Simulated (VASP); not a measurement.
# AlP (F-43m) in VASP: a series of runs, part 3 of 3

VASP 6.6.1. Earlier steps stand in the parts before.

**6. G0W0 quasiparticle levels, PBE**

POSCAR

```
AlP
1.0
    0.0000000000      2.7255000000      2.7255000000
    2.7255000000      0.0000000000      2.7255000000
    2.7255000000      2.7255000000      0.0000000000
P Al
1 1
Direct
    0.7500000000      0.7500000000      0.7500000000
    0.0000000000      0.0000000000      0.0000000000
```

INCAR.step1

```
SYSTEM = AlP
ALGO = Normal
EDIFF = 1E-8
ENCUT = 520
GGA = PE
ISMEAR = 0
LASPH = .True.
LCHARG = .False.
LREAL = .False.
LWAVE = .True.
NELM = 80
PREC = Accurate
SIGMA = 0.01
```

INCAR.step2

```
SYSTEM = AlP
ALGO = Exact
EDIFF = 1E-8
ENCUT = 520
GGA = PE
ISMEAR = 0
ISTART = 1
LASPH = .True.
LCHARG = .False.
LOPTICS = .True.
LREAL = .False.
LWAVE = .True.
NBANDS = 52
NELM = 1
PREC = Accurate
SIGMA = 0.01
```

INCAR.step3

```
SYSTEM = AlP
ALGO = EVGW0
EDIFF = 1E-8
ENCUT = 520
ENCUTGW = 150
GGA = PE
ISMEAR = 0
ISTART = 1
LASPH = .True.
LCHARG = .False.
LREAL = .False.
LWAVE = .False.
NBANDS = 52
NBANDSGW = 12
NELMGW = 1
NOMEGA = 48
PREC = Accurate
PRECFOCK = Fast
SIGMA = 0.01
```

KPOINTS

```
k-points
0
Gamma
  3 3 3
  0 0 0
```

Potentials or basis: VASP PAW PBE potentials, release 64 (P_GW, Al_GW).

On the command line:

```
> cat potpaw_PBE.64/P_GW/POTCAR potpaw_PBE.64/Al_GW/POTCAR > POTCAR
> cp INCAR.step1 INCAR
> mpirun -np 1 vasp_std > vasp.out
> cp INCAR.step2 INCAR
> mpirun -np 1 vasp_std > vasp.out
> cp INCAR.step3 INCAR
> mpirun -np 1 vasp_std > vasp.out
```

OUTCAR:

```text
SYSTEM = AlP
   EDIFF = 1E-8
   ENCUT = 520
   ENCUTGW = 150
   GGA = PE
   ISMEAR = 0
   ISTART = 1
   LASPH = .True.
   LREAL = .False.
   NELMGW = 1
   PREC = Accurate
   PRECFOCK = Fast

 Found      4 irreducible k-points:

 Following reciprocal coordinates:
            Coordinates               Weight
  0.000000  0.000000  0.000000      1.000000
  0.333333  0.000000  0.000000      8.000000
  0.333333  0.333333  0.000000      6.000000
 -0.333333  0.333333  0.000000     12.000000
   k-points           NKPTS =      4   k-points in BZ     NKDIM =     27   number of bands    NBANDS=     52
   number of dos      NEDOS =    301   number of ions     NIONS =      2
   total plane-waves  NPLWV =  27000
   dimension x,y,z NGX =    30 NGY =   30 NGZ =   30
   dimension x,y,z NGXF=    60 NGYF=   60 NGZF=   60
   ions per type =               1   1
   NGX,Y,Z   is equivalent  to a cutoff of  12.94, 12.94, 12.94 a.u.
   NGXF,Y,Z  is equivalent  to a cutoff of  25.88, 25.88, 25.88 a.u.
 SYSTEM =  AlP
   PREC   = accura    normal or accurate (medium, high low for compatibility)
   ISTART =      1    job   : 0-new  1-cont  2-samecut
   ICHARG =      0    charge: 1-file 2-atom 10-const
   ISPIN  =      1    spin polarized calculation?
   LNONCOLLINEAR =      F non collinear calculations
   LSORBIT =      F    spin-orbit coupling
   LASPH  =      T    aspherical Exc in radial PAW
   ENCUT  =  520.0 eV  38.22 Ry    6.18 a.u.   7.17  7.17  7.17*2*pi/ulx,y,z
   NELM   =     60;   NELMIN=  2; NELMDL=  0     # of ELM steps
   EDIFF  = 0.1E-07   stopping-criterion for ELM
   LREAL  =      F    real-space projection
   EDIFFG = 0.1E-06   stopping-criterion for IOM
   NSW    =      0    number of steps for IOM
   IBRION =     -1    ionic relax: 0-MD 1-quasi-New 2-CG
   NFREE  =      0    steps in history (QN), initial steepest desc. (CG)
   ISIF   =      0    stress and relaxation
   ISYM   =      3    0-nonsym 1-usesym 2-fastsym
   POTIM  = 0.5000    time-step for ionic-motion
   TEBEG  =    0.0;   TEEND  =   0.0 temperature during run
   PSTRESS=    0.0 pullay stress
   NELECT =       8.0000    total number of electrons
   NUPDOWN=      -1.0000    fix difference up-down
   EMIN   =  10.00;   EMAX   =-10.00  energy-range for DOS
   EFERMI =   0.00;   METHOD = LEGACY
   ISMEAR =     0;   SIGMA  =   0.01  broadening in eV -4-tet -1-fermi 0-gaus
   EFERMI_NEDOS =   21; number of points for ismear=-14 and -15
   IALGO  =     38    algorithm
   IMIX   =      4    mixing-type and parameters
     AMIX     =   0.40;   BMIX     =  1.00
     AMIX_MAG =   1.60;   BMIX_MAG =  1.00
  volume/ion in A,a.u.               =      20.25       136.63
  Fermi-wavevector in a.u.,A,eV,Ry     =   0.953488  1.801831 12.369596  0.909140
  Thomas-Fermi vector in A             =   2.082148
   LORBIT       =      0    0 simple, 1 ext, 2 COOP (PROOUT), +10 PAW based schemes
   GGA     = PE    functional components
   LHFCALC =     T    Hartree Fock is set to
   PRECFOCK=fast      Normal, Fast or Accurate (Low or Medium for compatibility)
   ENCUT4O =  -1.0   cutoff for four orbital integrals eV
   NKREDX  =     1    reduce k-point grid by
   NKREDY  =     1    reduce k-point grid by
   NKREDZ  =     1    reduce k-point grid by
   AEXX    =    1.0000 exact exchange contribution
   HFSCREEN=    0.0000 screening length (either q_TF or 0.3 A-1)
   HFSCREENC=   0.0000 screening length for correlation (either q_TF or 0.3 A-1)
   ENCUTFOCK=  -1.0 apply spherical cutoff to Coloumb kernel
   IVDW    =     0    specifies the selected vdW correction
   LEPSILON=     F    determine dielectric tensor
   LRPA    =     F    only Hartree local field effects (RPA)
   LRPAFORCE           =     F    calculate RPA forces
   ENCUTGW             = 150.0    cutoff for response function in eV
   ENCUTGWSOFT         = 120.0    soft cutoff for Coulomb kernel in GW response function in eV
   ENCUTLF             =  -1.0    cutoff for local field effects
   NELMGW              =     1    number of iterations in solving QP/BSE equation
   NELMHF              =     1    number of iterations in the inner HF iteration
   NKREDLFX            =     1    NKREDLFY  =   1   NKREDLFZ  =   1
 non-spin polarized calculation
 Gauss-broadening in eV      SIGMA  =   0.01
  energy-cutoff  :      520.00
  volume of cell :       40.49
 maximum number of plane-waves:      1113
 NGX is ok and might be reduce to    30
  NGX = 16; NGY = 16; NGZ = 16
   NGX = 15   NGY = 15   NGZ = 15
 maximum number of plane-waves:       172

 QP shifts <psi_nk| G(iteration)W_0 |psi_nk>: iteration 1
 for sc-GW calculations column KS-energies equals QP-energies in previous step
 and V_xc(KS)=  KS-energies - (<T + V_ion + V_H > + <T+V_H+V_ion>^1  + <V_x>^1)

 k-point   1 :       0.0000    0.0000    0.0000
  band No.  KS-energies  QP-energies   sigma(KS)   V_xc(KS)     V^pw_x(r,r')   Z            occupation Imag(sigma)

      1      -7.5325      -8.0342     -11.7337     -11.0662     -18.3884       0.7516       2.0000       1.4135
      2       4.0186       3.5946     -12.5394     -11.9871     -14.4721       0.7679       2.0000       0.0721
      3       4.0186       3.5946     -12.5394     -11.9871     -14.4721       0.7679       2.0000       0.0721
      4       4.0186       3.5946     -12.5394     -11.9871     -14.4721       0.7679       2.0000       0.0721
      5       7.3453       7.8000      -9.5385     -10.1277      -5.2002       0.7717       0.0000      -0.1000
      6       8.5124       9.0116      -8.9911      -9.6480      -4.7206       0.7599       0.0000      -0.1016
      7       8.5124       9.0116      -8.9911      -9.6480      -4.7206       0.7599       0.0000      -0.1016
      8       8.5124       9.0116      -8.9911      -9.6480      -4.7206       0.7599       0.0000      -0.1016
      9      12.7740      13.3982      -9.1189      -9.9381      -4.1386       0.7620       0.0000      -0.1761
     10      12.7740      13.3982      -9.1189      -9.9381      -4.1386       0.7620       0.0000      -0.1761
     11      14.2951      14.3800      -7.6161      -7.7232      -2.1975       0.7923       0.0000      -0.4109
     12      16.2346      16.3648      -7.8147      -7.9862      -2.0548       0.7594       0.0000      -0.6036

 k-point   2 :       0.3333    0.0000    0.0000
  band No.  KS-energies  QP-energies   sigma(KS)   V_xc(KS)     V^pw_x(r,r')   Z            occupation Imag(sigma)

      1      -6.4231      -6.7996     -11.9984     -11.4445     -18.3317       0.6798       2.0000       1.0844
      2      -0.3698      -0.9655     -11.2816     -10.4656     -14.3446       0.7300       2.0000       0.1859
      3       3.3929       2.9284     -12.3170     -11.7083     -14.3648       0.7631       2.0000       0.0716
      4       3.3929       2.9284     -12.3170     -11.7083     -14.3648       0.7631       2.0000       0.0716
      5       7.0415       7.4758      -9.0873      -9.6495      -4.9780       0.7725       0.0000      -0.0879
      6       8.9973       9.4616      -8.8346      -9.4457      -4.4448       0.7598       0.0000      -0.1113
      7       8.9973       9.4616      -8.8346      -9.4457      -4.4448       0.7598       0.0000      -0.1113
      8      11.9579      12.2390      -9.1313      -9.5116      -3.9972       0.7390       0.0000      -0.2336
      9      13.0815      13.5828      -9.0647      -9.7326      -3.9052       0.7505       0.0000      -0.2587
     10      13.0815      13.5828      -9.0647      -9.7326      -3.9052       0.7505       0.0000      -0.2587
     11      14.3333      14.5008      -8.0864      -8.3013      -2.6728       0.7798       0.0000      -0.3959
     12      19.3088      19.6449      -8.7010      -9.1575      -2.4779       0.7362       0.0000      -0.7432

 k-point   3 :       0.3333    0.3333    0.0000
  band No.  KS-energies  QP-energies   sigma(KS)   V_xc(KS)     V^pw_x(r,r')   Z            occupation Imag(sigma)

      1      -6.0259      -6.4053     -12.1366     -11.5767     -18.3027       0.6776       2.0000       0.9788
      2      -0.0356      -0.5818     -11.6516     -10.9059     -14.6451       0.7325       2.0000       0.1735
      3       2.2577       1.7172     -11.8551     -11.1366     -14.1657       0.7522       2.0000       0.0876
      4       2.2577       1.7172     -11.8551     -11.1366     -14.1657       0.7522       2.0000       0.0876
      5       6.1648       6.4133      -8.2854      -8.6049      -4.3768       0.7780       0.0000      -0.0817
      6       7.1495       7.4896      -8.5209      -8.9581      -4.4709       0.7777       0.0000      -0.0866
      7      12.4412      12.9988      -9.6597     -10.4216      -4.4709       0.7318       0.0000      -0.2425
      8      12.4412      12.9988      -9.6597     -10.4216      -4.4709       0.7318       0.0000      -0.2425
      9      13.6934      14.2265      -9.9345     -10.6444      -4.5673       0.7509       0.0000      -0.3035
     10      14.8498      15.4525      -9.2982     -10.1049      -3.8657       0.7470       0.0000      -0.3532
     11      18.3863      18.8539      -9.3228      -9.9639      -2.9707       0.7293       0.0000      -0.7735
     12      18.3863      18.8539      -9.3228      -9.9639      -2.9707       0.7293       0.0000      -0.7735

 k-point   4 :      -0.3333    0.3333    0.0000
  band No.  KS-energies  QP-energies   sigma(KS)   V_xc(KS)     V^pw_x(r,r')   Z            occupation Imag(sigma)

      1      -5.3117      -5.6779     -12.5956     -12.0562     -18.5217       0.6788       2.0000       0.8579
      2      -0.9404      -1.5392     -11.2439     -10.4173     -14.5551       0.7244       2.0000       0.2111
      3       0.4339      -0.1785     -10.9838     -10.1583     -13.5865       0.7418       2.0000       0.1343
      4       2.5227       2.0026     -11.9652     -11.2765     -14.1946       0.7552       2.0000       0.0828
      5       6.7837       7.0736      -8.4103      -8.7831      -4.3898       0.7775       0.0000      -0.0862
      6      10.3997      10.8534      -9.4587     -10.0454      -4.9276       0.7733       0.0000      -0.1497
      7      11.5507      12.0462      -9.1629      -9.8327      -4.1496       0.7398       0.0000      -0.2125
      8      11.8210      12.3986      -9.8760     -10.6623      -5.0238       0.7346       0.0000      -0.1877
      9      12.9107      13.4307      -9.1177      -9.8051      -4.0424       0.7565       0.0000      -0.2416
     10      12.9181      13.2798      -8.8438      -9.3304      -3.2713       0.7435       0.0000      -0.3230
     11      19.2465      19.5106      -8.3836      -8.7326      -2.4097       0.7569       0.0000      -0.7251
     12      19.7010      19.9075      -8.4424      -8.7140      -2.3065       0.7601       0.0000      -0.8344
```

Wall time 31 s (1 thread of Intel Xeon Platinum 8559C (Emerald Rapids), shared host); peak memory 0.32 GiB.

These settings aren't checked as converged: the numbers below hold their error.

What came out:

| Item | Value |
| --- | --- |
| Band gap on the k mesh, mean-field level | 2.15 eV, indirect (least direct gap 3.33 eV) |
| Quasiparticle gap | 2.82 eV |
| Least direct quasiparticle gap | 4.21 eV |

Caveat: the k mesh is coarse (spacing up to 0.67 Å⁻¹), so the values aren't converged; bands, screening cutoff and mesh are small and nothing is extrapolated, so the quasiparticle values aren't converged; an odd mesh through Γ misses points on the zone boundary, where band edges often lie.
